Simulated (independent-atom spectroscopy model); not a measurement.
## HgBi₂S₄: microprobe k-ratios

Material: HgBi₂S₄, density 6.999 g/cm³ (from a cell in the Crystallography Open Database). Simulated microprobe data: single-scattering Monte Carlo (8000 tracks, Dirac elastic cross sections, Joy-Luo stopping), k-ratios against notional pure-element standards, absorption on the way out, no fluorescence or Coster-Kronig feeding. H to Be give no line.

Beam 10 keV at normal incidence, take-off angle 40°.

```
 line  mass share (%)  k-ratio  k / mass fraction  escaping fraction  mean depth (nm)
Hg Mα            26.9    0.248               0.92               0.88              130
Bi Mα            56.0    0.493               0.88               0.86              130
 S Kα            17.2    0.220               1.28               0.89              130
```

Run: 0.37 s of CPU time on 1 thread of Intel(R) Xeon(R) Processor @ 2.60GHz (shared host), peak memory 0.87 GiB. The time includes the standards where they had not yet been cached.
